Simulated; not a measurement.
**YF3 (Waimirite-(Y)): properties at the relaxed cell**

An exercise on one series of results from a longer session: the logs are not shown, and one member is left open.

Method: DFT PBE, scalar-relativistic, plane waves, PAW.

**Starting point**

Symmetry: Pnma, No. 62, orthorhombic system. The conventional cell has a = 6.189 Å, b = 6.926 Å, c = 4.828 Å, α = 90.00°, β = 90.00°, γ = 90.00°. Y (site symmetry m) has 8 F at 2.19 to 2.37 Å as nearest neighbours. F (site symmetry m) has 2 Y at 2.19 to 2.22 Å as nearest neighbours. Around F (site symmetry 1) lie 3 Y at 2.31 to 2.37 Å.

As a file:

```xyz
16
Lattice="6.1893 0.0000 0.0000 0.0000 6.9263 0.0000 0.0000 0.0000 4.8278" Properties=species:S:1:pos:R:3 pbc="T T T"
Y     2.2534    1.7316    0.1787
Y     0.8412    5.1947    2.5926
Y     5.3480    1.7316    2.2352
Y     3.9359    5.1947    4.6492
F     3.3276    1.7316    3.0691
F     5.9563    5.1947    0.6552
F     0.2330    1.7316    4.1727
F     2.8617    5.1947    1.7587
F     0.9900    0.4456    1.6705
F     2.1047    6.4807    4.0844
F     4.0846    3.0175    0.7434
F     5.1993    3.9088    3.1574
F     5.1993    6.4807    3.1574
F     4.0846    0.4456    0.7434
F     2.1047    3.9088    4.0844
F     0.9900    3.0175    1.6705
```

This cell was relaxed beforehand with the same method: volume 12.94 Å³/atom, gap on the mesh 7.62 eV.

Set-up of the first run:

input.yaml reads:

```yaml
crystal:
  lattice:
    - [6.1892638791, 0.0, 0.0]
    - [0.0, 6.9262921501, 0.0]
    - [0.0, 0.0, 4.8278414011]
  atoms:
    - { symbol: "Y", position: [0.3640824539, 0.25, 0.0370119133] }
    - { symbol: "Y", position: [0.1359175461, 0.75, 0.5370119133] }
    - { symbol: "Y", position: [0.8640824539, 0.25, 0.4629880867] }
    - { symbol: "Y", position: [0.6359175461, 0.75, 0.9629880867] }
    - { symbol: F, position: [0.5376404207, 0.25, 0.6357105382] }
    - { symbol: F, position: [0.9623595793, 0.75, 0.1357105382] }
    - { symbol: F, position: [0.0376404207, 0.25, 0.8642894618] }
    - { symbol: F, position: [0.4623595793, 0.75, 0.3642894618] }
    - { symbol: F, position: [0.1599477845, 0.0643376305, 0.3460083681] }
    - { symbol: F, position: [0.3400522155, 0.9356623695, 0.8460083681] }
    - { symbol: F, position: [0.6599477845, 0.4356623695, 0.1539916319] }
    - { symbol: F, position: [0.8400522155, 0.5643376305, 0.6539916319] }
    - { symbol: F, position: [0.8400522155, 0.9356623695, 0.6539916319] }
    - { symbol: F, position: [0.6599477845, 0.0643376305, 0.1539916319] }
    - { symbol: F, position: [0.3400522155, 0.5643376305, 0.8460083681] }
    - { symbol: F, position: [0.1599477845, 0.4356623695, 0.3460083681] }
basis:
  ecutwfc: 420
kpoints:
  mp_grid: { grid: [4, 4, 6] }
hamiltonian:
  xc: pbesol
scf:
  occupations: { method: gaussian, width: 0.02 }
output:
  forces: true
  stress: true
  eigenvalues: true
  write_density: true
  write_potential: true
  elf: true
  volumetric_format: npy
relax:
  adjacent_minimum: "off"
  f_tol: 0.005
  max_steps: 50
  cell: { stress_tol: 0.05 }
```

Launch:

```console
dft run input.yaml --threads 4 --pin off --max-ram 10240MiB --backend cpu --events-out ev --progress --plain --runs-dir out
```

Steps of the session up to this table: Relaxing with PBEsol; The cell under PBE+D3(BJ); Relaxing with LDA; Relaxing with r2SCAN.

One of the session's tables, all rows but one given; the rest of the session is left out.

It belongs to the step «One structure, several functionals». 

```
functional  a (Å)  b (Å)  c (Å)  volume (Å³/atom)  gap on the mesh (eV)
       PBE  6.189  6.926  4.828             12.94                  7.62
    PBEsol  6.325  6.840  4.375             11.83                  7.88
PBE+D3(BJ)  6.260  6.904  4.582             12.38                  7.75
       LDA  6.301  6.747  4.263             11.33                  8.09
    r2SCAN      ?      ?      ?                 ?                     ?
```

**Question.** Estimate the row for r2SCAN.

As computed: a (Å): 6.377; b (Å): 6.862; c (Å): 4.375; volume (Å³/atom): 11.97; gap on the mesh (eV): 8.68. In the column «a (Å)» it is the highest.

Wall times with 16 atoms in the input, where recorded: PBE cell relaxation, 22 s; LDA cell relaxation, 2.7 min; r2SCAN cell relaxation, 3 min; PBEsol cell relaxation, 3.1 min; PBE+D3(BJ) cell relaxation, 3.1 min. They ran on 4 threads of AMD EPYC 7R43 (Zen 3). Each time covers all that its run computed. The hosts were shared, so the times are rough. The program was a development build.
